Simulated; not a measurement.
# AlBO₃: a line through a two-coordinate scan

Aim: follow the energy of AlBO3 (R-3c, No. 167; 10 atoms in the cell) along one coordinate, volume per atom, with the other held at c/a of the conventional cell = 2.576.

Computed with an electronic-structure code (DFT PBE, scalar-relativistic, plane waves, PAW, unless a step's input says otherwise).

39 further runs of the same task are left out: 39 set aside as unsound or not needed.

## Step 1: The system as given

Symmetry: R-3c, No. 167, trigonal system. Conventional cell: a = 4.505 Å, b = 4.505 Å, c = 13.921 Å, α = 90.00°, β = 90.00°, γ = 120.00°. Al (site symmetry -3) is surrounded by 6 O at 1.95 Å. Around B (site symmetry 32) lie 3 O at 1.39 Å. O (site symmetry 2) is surrounded by 1 B at 1.39 Å and 2 Al at 1.95 Å.

Coordinates:

```cif
data_structure
_symmetry_space_group_name_H-M 'P 1'
_symmetry_Int_Tables_number 1
_cell_length_a 5.3197
_cell_length_b 5.3197
_cell_length_c 5.3197
_cell_angle_alpha 50.104
_cell_angle_beta 50.104
_cell_angle_gamma 50.104
_cell_volume 81.57
loop_
_atom_site_label
_atom_site_type_symbol
_atom_site_fract_x
_atom_site_fract_y
_atom_site_fract_z
_atom_site_occupancy
Al1 Al 0.50000 0.50000 0.50000 1
Al2 Al 0.00000 0.00000 0.00000 1
B1 B 0.75000 0.75000 0.75000 1
B2 B 0.25000 0.25000 0.25000 1
O1 O 0.44229 0.05771 0.75000 1
O2 O 0.75000 0.44229 0.05771 1
O3 O 0.05771 0.75000 0.44229 1
O4 O 0.55771 0.94229 0.25000 1
O5 O 0.25000 0.55771 0.94229 1
O6 O 0.94229 0.25000 0.55771 1
```

This cell was relaxed beforehand with the same method: volume 8.16 Å³/atom, gap on the mesh 5.87 eV.

## Step 2: Plan of the line

The energy is mapped over volume and the cell's shape.

The axes are (1) volume per atom: 9 values from 6.852 to 9.462 Å³; (2) c/a of the conventional cell: 9 values from 2.576 to 3.707.

Nothing else is relaxed (fractional coordinates fixed). Energies count from the relaxed crystal. Points are written as (first, second).

## Step 3: Grid point (6.852 Å³, 2.576)

Input file input.yaml:

```yaml
crystal:
  lattice:
    - [2.2583764188, 1.3038742333, 3.8782345448]
    - [-2.2583764188, 1.3038742333, 3.8782345448]
    - [0.0, -2.6077484667, 3.8782345448]
  atoms:
    - { symbol: Al, position: [0.5, 0.5, 0.5] }
    - { symbol: Al, position: [0.0, 0.0, 0.0] }
    - { symbol: B, position: [0.75, 0.75, 0.75] }
    - { symbol: B, position: [0.25, 0.25, 0.25] }
    - { symbol: O, position: [0.4422870124, 0.0577129876, 0.75] }
    - { symbol: O, position: [0.75, 0.4422870124, 0.0577129876] }
    - { symbol: O, position: [0.0577129876, 0.75, 0.4422870124] }
    - { symbol: O, position: [0.5577129876, 0.9422870124, 0.25] }
    - { symbol: O, position: [0.25, 0.5577129876, 0.9422870124] }
    - { symbol: O, position: [0.9422870124, 0.25, 0.5577129876] }
basis:
  ecutwfc: 520.0
kpoints:
  mp_grid: { grid: [9, 9, 9] }
hamiltonian:
  xc: pbe
scf:
  occupations: { method: gaussian, width: 0.05 }
output:
  forces: true
  stress: true
  eigenvalues: true
```

Command:

```bash
> dft run input.yaml --threads 2 --pin off --max-ram 4096MiB --backend cpu --events-out ev --progress --plain --runs-dir out
```

Log (excerpt; [...] marks lines left out):

```text
Warning: RAYON_NUM_THREADS=2 ignored (pool sized by the plan → 2); use --threads N
[...]
Pseudopotentials: kind: paw
Pseudopotential: Al, paw, valence charge 3, recommended cutoff 420 eV (normal), Al.paw
Pseudopotential: B, paw, valence charge 3, recommended cutoff 420 eV (normal), B.paw
Pseudopotential: O, paw, valence charge 6, recommended cutoff 420 eV (normal), O.paw
Functional definition: PBE
[...]
Crystal: 10 atoms, lattice volume = 68.520 Å³
Basis set: ecut = 520 eV, 1875 PW (Γ), exchange–correlation on 72×72×72 points (8 copies of the dense FFT grid, shifted against one another)
Bands: 34, of which v1, the nominal top of the filled ones, is band 24 counted from 1 (23 counted from 0)
Symmetry: 12 space group operations
Space group: R-3c (ITA 167), of the structure as read, at distance tolerance 4.1e-5 Å
k-points: 85 of 729
[...]
SCF iter   1: F=—  HF=-4800.634237 eV  |F-HF|=—  |Δ(HF+E_count)|=         —  Δρ=4.31e-3  dr2=6.56e-3  ethr=1.77e-3  ⟨swp⟩=6.7  Hψ=14347  notcnv=0  defer=86
[...]
SCF iter   6: F=-4800.636213 eV  HF=-4800.636213 eV  |F-HF|=6.65e-9  |Δ(HF+E_count)|=   1.00e-6  Δρ=5.27e-6  dr2=8.50e-9  ethr=2.08e-10  ⟨swp⟩=8.9  Hψ=11897  notcnv=0
[...]
SCF converged after 6 iterations
Free energy (F): -4800.636213 eV
[...]
E sigma→0 (E₀):  -4800.636213 eV
Fermi energy:    12.638514 eV
[...]
--- Forces (eV/Å), atoms counted from 1 ---
  atom   1  Al    -0.00000000     0.00000000    -0.00000000
  atom   2  Al     0.00000000     0.00000000    -0.00000000
  atom   3  B     -0.00000000     0.00000000     0.00000000
  atom   4  B      0.00000000     0.00000000     0.00000000
  atom   5  O      0.89146642    -0.00000000     0.00000000
  atom   6  O     -0.44573321     0.77203257     0.00000000
  atom   7  O     -0.44573321    -0.77203257    -0.00000000
  atom   8  O     -0.89146642     0.00000000    -0.00000000
[...]
--- Stress (GPa, compression-positive) ---
       20.057796      -0.000000       0.000000
        0.000000      20.057796      -0.000000
        0.000000      -0.000000      78.431895
  P = ⅓ Tr σ = 39.5158 GPa (395.158 kbar)
--- Band table (eV; the first three rows and the last of 85) ---
[...]
```

Wall time 6.1 s (2 threads of Arm Neoverse V2, shared host); peak memory 0.48 GiB.

That is 285 meV/atom from the zero.

## Step 4: Grid point (7.178 Å³, 2.576)

Changes to input.yaml since step 3:

```diff
@@ -2,5 +2,5 @@
   lattice:
-    - [2.2583764188, 1.3038742333, 3.8782345448]
-    - [-2.2583764188, 1.3038742333, 3.8782345448]
-    - [0.0, -2.6077484667, 3.8782345448]
+    - [2.2936388192, 1.3242329896, 3.9387894896]
+    - [-2.2936388192, 1.3242329896, 3.9387894896]
+    - [0.0, -2.6484659794, 3.9387894895]
   atoms:
```

Command:

```bash
> dft run input.yaml --threads 2 --pin off --max-ram 4096MiB --backend cpu --events-out ev --progress --plain --runs-dir out
```

Log (excerpt; [...] marks lines left out):

```text
[...]
SCF converged after 6 iterations
Free energy (F): -4801.255826 eV
[...]
E sigma→0 (E₀):  -4801.255826 eV
Fermi energy:    11.890776 eV
[...]
--- Forces (eV/Å), atoms counted from 1 ---
  atom   1  Al    -0.00000000     0.00000000     0.00000000
  atom   2  Al     0.00000000     0.00000000     0.00000000
  atom   3  B      0.00000000     0.00000000     0.00000000
  atom   4  B     -0.00000000    -0.00000000    -0.00000000
  atom   5  O      1.27009295    -0.00000000    -0.00000000
  atom   6  O     -0.63504648     1.09993276     0.00000000
  atom   7  O     -0.63504648    -1.09993276    -0.00000000
  atom   8  O     -1.27009295     0.00000000     0.00000000
[...]
--- Stress (GPa, compression-positive) ---
        1.748165       0.000000      -0.000000
        0.000000       1.748165      -0.000000
        0.000000      -0.000000      62.531423
  P = ⅓ Tr σ = 22.0093 GPa (220.093 kbar)
--- Band table (eV; the first three rows and the last of 85) ---
[...]
```

Run time: 6.2 s. Hardware: 2 threads of Arm Neoverse V2, shared host; peak memory 0.49 GiB.

On the map this point reads 223 meV/atom.

## Step 5: Grid point (7.830 Å³, 2.576)

Changes to input.yaml since step 4:

```diff
@@ -2,5 +2,5 @@
   lattice:
-    - [2.2936388192, 1.3242329896, 3.9387894896]
-    - [-2.2936388192, 1.3242329896, 3.9387894896]
-    - [0.0, -2.6484659794, 3.9387894895]
+    - [2.3610823408, 1.363171525, 4.054608001]
+    - [-2.3610823408, 1.363171525, 4.054608001]
+    - [0.0, -2.7263430501, 4.054608001]
   atoms:
```

Command:

```bash
> dft run input.yaml --threads 2 --pin off --max-ram 4096MiB --backend cpu --events-out ev --progress --plain --runs-dir out
```

Log (excerpt; [...] marks lines left out):

```text
Warning: RAYON_NUM_THREADS=2 ignored (pool sized by the plan → 2); use --threads N
[...]
[... 5 set-up lines as earlier in the session ...]
[...]
Crystal: 10 atoms, lattice volume = 78.300 Å³
Basis set: ecut = 520 eV, 2115 PW (Γ), exchange–correlation on 80×80×80 points (8 copies of the dense FFT grid, shifted against one another)
Bands: 34, of which v1, the nominal top of the filled ones, is band 24 counted from 1 (23 counted from 0)
[... 1 set-up line as earlier in the session ...]
Space group: R-3c (ITA 167), of the structure as read, at distance tolerance 4.3e-5 Å
k-points: 85 of 729
[...]
SCF iter   6: F=-4801.593284 eV  HF=-4801.593284 eV  |F-HF|=4.55e-11  |Δ(HF+E_count)|=   1.39e-8  Δρ=8.62e-7  dr2=2.77e-10  ethr=1.75e-10  ⟨swp⟩=5.8  Hψ=10688  notcnv=0
[...]
SCF converged after 6 iterations
Free energy (F): -4801.593284 eV
[...]
E sigma→0 (E₀):  -4801.593284 eV
Fermi energy:    10.562203 eV
[...]
--- Forces (eV/Å), atoms counted from 1 ---
  atom   1  Al     0.00000000     0.00000000     0.00000000
  atom   2  Al    -0.00000000     0.00000000     0.00000000
  atom   3  B     -0.00000000     0.00000000    -0.00000000
  atom   4  B      0.00000000    -0.00000000     0.00000000
  atom   5  O      1.87495939    -0.00000000     0.00000000
  atom   6  O     -0.93747970     1.62376247     0.00000000
  atom   7  O     -0.93747970    -1.62376247    -0.00000000
  atom   8  O     -1.87495939     0.00000000    -0.00000000
[...]
--- Stress (GPa, compression-positive) ---
      -24.767141       0.000000       0.000000
        0.000000     -24.767141      -0.000000
        0.000000      -0.000000      38.635673
  P = ⅓ Tr σ = -3.6329 GPa (-36.329 kbar)
--- Band table (eV; the first three rows and the last of 85) ---
[...]
```

Wall time 7.2 s (2 threads of Arm Neoverse V2, shared host); peak memory 0.51 GiB.

On the map this point reads 189 meV/atom.

## Step 6: Grid point (8.157 Å³, 2.576)

Changes to input.yaml since step 5:

```diff
@@ -2,5 +2,5 @@
   lattice:
-    - [2.3610823408, 1.363171525, 4.054608001]
-    - [-2.3610823408, 1.363171525, 4.054608001]
-    - [0.0, -2.7263430501, 4.054608001]
+    - [2.3934592366, 1.3818643345, 4.110207765]
+    - [-2.3934592366, 1.3818643345, 4.110207765]
+    - [0.0, -2.7637286691, 4.110207765]
   atoms:
```

Command:

```bash
> dft run input.yaml --threads 2 --pin off --max-ram 4096MiB --backend cpu --events-out ev --progress --plain --runs-dir out
```

Log (excerpt; [...] marks lines left out):

```text
[...]
SCF converged after 6 iterations
Free energy (F): -4801.420900 eV
[...]
E sigma→0 (E₀):  -4801.420900 eV
Fermi energy:    9.963740 eV
[...]
--- Forces (eV/Å), atoms counted from 1 ---
  atom   1  Al    -0.00000000    -0.00000000     0.00000000
  atom   2  Al    -0.00000000     0.00000000     0.00000000
  atom   3  B     -0.00000000     0.00000000     0.00000000
  atom   4  B      0.00000000    -0.00000000    -0.00000000
  atom   5  O      2.11556986    -0.00000000     0.00000000
  atom   6  O     -1.05778493     1.83213724     0.00000000
  atom   7  O     -1.05778493    -1.83213724    -0.00000000
  atom   8  O     -2.11556986     0.00000000    -0.00000000
[...]
--- Stress (GPa, compression-positive) ---
      -34.257865       0.000000      -0.000000
        0.000000     -34.257865      -0.000000
       -0.000000      -0.000000      29.646826
  P = ⅓ Tr σ = -12.9563 GPa (-129.563 kbar)
--- Band table (eV; the first three rows and the last of 85) ---
[...]
```

It took 7.1 s on 2 threads of Arm Neoverse V2, shared host; peak memory 0.52 GiB.

On the map this point reads 206 meV/atom.

## Step 7: Point (8.483 Å³, 2.576)

Changes to input.yaml since step 6:

```diff
@@ -2,5 +2,5 @@
   lattice:
-    - [2.3934592366, 1.3818643345, 4.110207765]
-    - [-2.3934592366, 1.3818643345, 4.110207765]
-    - [0.0, -2.7637286691, 4.110207765]
+    - [2.4249737101, 1.4000592243, 4.1643265199]
+    - [-2.4249737101, 1.4000592243, 4.1643265199]
+    - [0.0, -2.8001184487, 4.1643265199]
   atoms:
```

Command:

```bash
> dft run input.yaml --threads 2 --pin off --max-ram 4096MiB --backend cpu --events-out ev --progress --plain --runs-dir out
```

Log (excerpt; [...] marks lines left out):

```text
[...]
SCF converged after 6 iterations
Free energy (F): -4801.077261 eV
[...]
E sigma→0 (E₀):  -4801.077261 eV
Fermi energy:    9.285574 eV
[...]
--- Forces (eV/Å), atoms counted from 1 ---
  atom   1  Al    -0.00000000    -0.00000000    -0.00000000
  atom   2  Al     0.00000000     0.00000000     0.00000000
  atom   3  B     -0.00000000     0.00000000    -0.00000000
  atom   4  B      0.00000000    -0.00000000     0.00000000
  atom   5  O      2.32205627    -0.00000000     0.00000000
  atom   6  O     -1.16102814     2.01095972     0.00000000
  atom   7  O     -1.16102814    -2.01095972    -0.00000000
  atom   8  O     -2.32205627     0.00000000    -0.00000000
[...]
--- Stress (GPa, compression-positive) ---
      -41.845487       0.000000      -0.000000
        0.000000     -41.845487      -0.000000
       -0.000000      -0.000000      22.165561
  P = ⅓ Tr σ = -20.5085 GPa (-205.085 kbar)
--- Band table (eV; the first three rows and the last of 85) ---
[...]
```

Wall time 7.5 s (2 threads of Arm Neoverse V2, shared host); peak memory 0.54 GiB.

Energy on the map's scale: 241 meV/atom.

## Step 8: The run at (8.809 Å³, 2.576)

Changes to input.yaml since step 7:

```diff
@@ -2,5 +2,5 @@
   lattice:
-    - [2.4249737101, 1.4000592243, 4.1643265199]
-    - [-2.4249737101, 1.4000592243, 4.1643265199]
-    - [0.0, -2.8001184487, 4.1643265199]
+    - [2.4556478216, 1.4177689308, 4.2170021492]
+    - [-2.4556478216, 1.4177689308, 4.2170021492]
+    - [0.0, -2.8355378618, 4.2170021491]
   atoms:
```

Command:

```bash
> dft run input.yaml --threads 2 --pin off --max-ram 4096MiB --backend cpu --events-out ev --progress --plain --runs-dir out
```

Log (excerpt; [...] marks lines left out):

```text
[...]
SCF converged after 6 iterations
Free energy (F): -4800.595700 eV
[...]
E sigma→0 (E₀):  -4800.595700 eV
Fermi energy:    8.610168 eV
[...]
--- Forces (eV/Å), atoms counted from 1 ---
  atom   1  Al     0.00000000     0.00000000    -0.00000000
  atom   2  Al    -0.00000000     0.00000000     0.00000000
  atom   3  B      0.00000000     0.00000000     0.00000000
  atom   4  B     -0.00000000    -0.00000000     0.00000000
  atom   5  O      2.49888904    -0.00000000    -0.00000000
  atom   6  O     -1.24944452     2.16410139     0.00000000
  atom   7  O     -1.24944452    -2.16410139    -0.00000000
  atom   8  O     -2.49888904     0.00000000    -0.00000000
[...]
--- Stress (GPa, compression-positive) ---
      -47.876317       0.000000      -0.000000
        0.000000     -47.876317      -0.000000
       -0.000000      -0.000000      15.927902
  P = ⅓ Tr σ = -26.6082 GPa (-266.082 kbar)
--- Band table (eV; the first three rows and the last of 85) ---
[...]
```

Run time: 7.3 s. Hardware: 2 threads of Arm Neoverse V2, shared host; peak memory 0.54 GiB.

On the map this point reads 289 meV/atom.

## Step 9: The run at (9.135 Å³, 2.576)

Changes to input.yaml since step 8:

```diff
@@ -2,5 +2,5 @@
   lattice:
-    - [2.4556478216, 1.4177689308, 4.2170021492]
-    - [-2.4556478216, 1.4177689308, 4.2170021492]
-    - [0.0, -2.8355378618, 4.2170021491]
+    - [2.485574184, 1.4350469242, 4.2683936937]
+    - [-2.485574184, 1.4350469242, 4.2683936937]
+    - [0.0, -2.8700938485, 4.2683936936]
   atoms:
```

Command:

```bash
> dft run input.yaml --threads 2 --pin off --max-ram 4096MiB --backend cpu --events-out ev --progress --plain --runs-dir out
```

Log (excerpt; [...] marks lines left out):

```text
Warning: RAYON_NUM_THREADS=2 ignored (pool sized by the plan → 2); use --threads N
[...]
[... 5 set-up lines as earlier in the session ...]
[...]
Crystal: 10 atoms, lattice volume = 91.350 Å³
Basis set: ecut = 520 eV, 2475 PW (Γ), exchange–correlation on 80×80×80 points (8 copies of the dense FFT grid, shifted against one another)
Bands: 34, of which v1, the nominal top of the filled ones, is band 24 counted from 1 (23 counted from 0)
[... 1 set-up line as earlier in the session ...]
Space group: R-3c (ITA 167), of the structure as read, at distance tolerance 4.5e-5 Å
k-points: 85 of 729
[...]
SCF iter   6: F=-4800.002451 eV  HF=-4800.002451 eV  |F-HF|=4.73e-9  |Δ(HF+E_count)|=   1.07e-7  Δρ=3.02e-6  dr2=4.37e-9  ethr=2.08e-10  ⟨swp⟩=8.1  Hψ=11102  notcnv=0
[...]
SCF converged after 6 iterations
Free energy (F): -4800.002451 eV
[...]
E sigma→0 (E₀):  -4800.002451 eV
Fermi energy:    7.981186 eV
[...]
--- Forces (eV/Å), atoms counted from 1 ---
  atom   1  Al     0.00000000    -0.00000000     0.00000000
  atom   2  Al     0.00000000     0.00000000     0.00000000
  atom   3  B      0.00000000     0.00000000     0.00000000
  atom   4  B     -0.00000000    -0.00000000     0.00000000
  atom   5  O      2.65027508     0.00000000    -0.00000000
  atom   6  O     -1.32513754     2.29520555     0.00000000
  atom   7  O     -1.32513754    -2.29520555    -0.00000000
  atom   8  O     -2.65027508    -0.00000000     0.00000000
[...]
--- Stress (GPa, compression-positive) ---
      -52.641858       0.000000       0.000000
       -0.000000     -52.641858      -0.000000
       -0.000000      -0.000000      10.707937
  P = ⅓ Tr σ = -31.5253 GPa (-315.253 kbar)
--- Band table (eV; the first three rows and the last of 85) ---
[...]
```

It took 7.6 s on 2 threads of Arm Neoverse V2, shared host; peak memory 0.55 GiB.

Energy on the map's scale: 348 meV/atom.

## Step 10: Point (9.462 Å³, 2.576)

Changes to input.yaml since step 9:

```diff
@@ -2,5 +2,5 @@
   lattice:
-    - [2.485574184, 1.4350469242, 4.2683936937]
-    - [-2.485574184, 1.4350469242, 4.2683936937]
-    - [0.0, -2.8700938485, 4.2683936936]
+    - [2.5148853648, 1.4519697423, 4.3187288076]
+    - [-2.5148853648, 1.4519697423, 4.3187288076]
+    - [0.0, -2.9039394848, 4.3187288075]
   atoms:
```

Command:

```bash
> dft run input.yaml --threads 2 --pin off --max-ram 4096MiB --backend cpu --events-out ev --progress --plain --runs-dir out
```

Log (excerpt; [...] marks lines left out):

```text
Warning: RAYON_NUM_THREADS=2 ignored (pool sized by the plan → 2); use --threads N
[...]
[... 5 set-up lines as earlier in the session ...]
[...]
Crystal: 10 atoms, lattice volume = 94.620 Å³
Basis set: ecut = 520 eV, 2549 PW (Γ), exchange–correlation on 80×80×80 points (8 copies of the dense FFT grid, shifted against one another)
Bands: 34, of which v1, the nominal top of the filled ones, is band 24 counted from 1 (23 counted from 0)
[... 1 set-up line as earlier in the session ...]
Space group: R-3c (ITA 167), of the structure as read, at distance tolerance 4.6e-5 Å
k-points: 85 of 729
[...]
SCF iter   6: F=-4799.317179 eV  HF=-4799.317179 eV  |F-HF|=5.55e-9  |Δ(HF+E_count)|=   1.44e-7  Δρ=2.85e-6  dr2=4.34e-9  ethr=2.08e-10  ⟨swp⟩=8.0  Hψ=11109  notcnv=0
[...]
SCF converged after 6 iterations
Free energy (F): -4799.317179 eV
[...]
E sigma→0 (E₀):  -4799.317179 eV
Fermi energy:    7.392437 eV
[...]
--- Forces (eV/Å), atoms counted from 1 ---
  atom   1  Al     0.00000000     0.00000000    -0.00000000
  atom   2  Al     0.00000000    -0.00000000    -0.00000000
  atom   3  B      0.00000000     0.00000000    -0.00000000
  atom   4  B     -0.00000000     0.00000000     0.00000000
  atom   5  O      2.77990485     0.00000000     0.00000000
  atom   6  O     -1.38995242     2.40746822     0.00000000
  atom   7  O     -1.38995242    -2.40746822    -0.00000000
  atom   8  O     -2.77990485    -0.00000000    -0.00000000
[...]
--- Stress (GPa, compression-positive) ---
      -56.377168      -0.000000      -0.000000
       -0.000000     -56.377168      -0.000000
       -0.000000      -0.000000       6.320736
  P = ⅓ Tr σ = -35.4779 GPa (-354.779 kbar)
--- Band table (eV; the first three rows and the last of 85) ---
[...]
```

It took 8 s on 2 threads of Arm Neoverse V2, shared host; peak memory 0.56 GiB.

That is 417 meV/atom from the zero.

## Step 11: Results

| volume per atom (Å³) | step | energy (meV/atom) | slope (meV/atom per Å³) | pressure (GPa) | band gap on the k-mesh (eV) | largest force on an atom (eV/Å) |
| --- | --- | --- | --- | --- | --- | --- |
| 6.852 | 3 | 285 | −247 | 40 | 5.30 | 0.89 |
| 7.178 | 4 | 223 | −137 | 22 | 5.21 | 1.27 |
| 7.504 | – | 193 | −49 | 8 | 5.11 | 1.59 |
| 7.830 | 5 | 189 | 23 | −4 | 5.02 | 1.88 |
| 8.157 | 6 | 206 | 81 | −13 | 4.91 | 2.12 |
| 8.483 | 7 | 241 | 128 | −21 | 4.56 | 2.32 |
| 8.809 | 8 | 289 | 166 | −27 | 4.14 | 2.50 |
| 9.135 | 9 | 348 | 197 | −32 | 3.75 | 2.65 |
| 9.462 | 10 | 417 | 221 | −35 | 3.39 | 2.78 |

Energies count from the relaxed crystal. Rows without a step come from runs not printed here or follow by symmetry. Slopes come from the forces (and the stress, where the cell changes), not from differences of energies.

Along the line the energy is lowest at 7.830 Å³, 189 meV/atom from the zero. Energies and slopes round the minimum, fitted together, put the minimum at 7.7193 Å³, with a curvature of about 210 meV/atom per (Å³)². V·d²E/dV² there is about 260 GPa, a bulk modulus under this line's constraint. The highest point computed, at 9.462 Å³, lies 228 meV/atom above the lowest. This is one cut through a surface in two coordinates; the map's lowest point lies off it. A rigid map gives upper bounds: relaxing the other coordinates can only lower a point.

These are semilocal Kohn-Sham gaps, which aren't the measured quantity. Such gaps usually fall short of the measured ones.
